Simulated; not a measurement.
Crystal: RbFe2As2.

```
CELL_PARAMETERS angstrom
-1.81906 1.81906 7.71132
1.81906 -1.81906 7.71132
1.81906 1.81906 -7.71132
ATOMIC_POSITIONS crystal
Rb 0.00000 0.00000 0.00000
As 0.65047 0.65047 0.00000
As 0.34953 0.34953 0.00000
Fe 0.25000 0.75000 0.50000
Fe 0.75000 0.25000 0.50000
```

The cell is a database's computed one.

Base run:

| Quantity | Value |
| --- | --- |
| Program | unnamed code |
| Functional | PBE |
| Potentials or basis | built-in PAW |
| Cutoff | 420 eV (not typed: the program's choice for these potentials) |
| k mesh | 10 × 10 × 10 |
| Occupations | fermi-dirac, width 0.05 eV |
| Spin | collinear spin, random start |
| Starting moments | [0.0, 0.0, 0.0, -2.73, 2.25] μB |

Its results: band gap on the k mesh none (metal or under the smearing width); pressure 0.1 GPa; largest force 0.463 eV/Å.

Problem. After a change of settings the same cell gave: band gap on the k mesh none (metal or under the smearing width); pressure -1.5 GPa; largest force 1.185 eV/Å. Which change was it?
A. spin from collinear spin, random start to no spin polarisation
B. spin from collinear spin, random start to collinear spin, ferrimagnetic start; moments at the start from [0.0, 0.0, 0.0, -2.73, 2.25] to [0.0, 0.0, 0.0, 3.0, -1.5]
C. spin from collinear spin, random start to collinear spin, ferromagnetic start; moments at the start from [0.0, 0.0, 0.0, -2.73, 2.25] to [0.0, 0.0, 0.0, 3.0, 3.0]

Solution. A.

Caveats: the starting moments weren't kept (some runs); forces of over 1 eV/Å show positions far from the minimum, so gaps and moduli don't describe the material at rest (some runs).

Timing: 4 timed runs behind this (PBE single point; inputs of 5 atoms) took 14 s to 2.4 min of wall time each, on 2 threads of Intel Xeon Platinum 8259CL (Skylake/Cascade Lake). Launch command: `dft run input.yaml --threads 2 --pin off --max-ram 5632MiB --backend cpu --events-out ev --progress --plain --runs-dir out`. The hosts were shared, and the program was a development build.
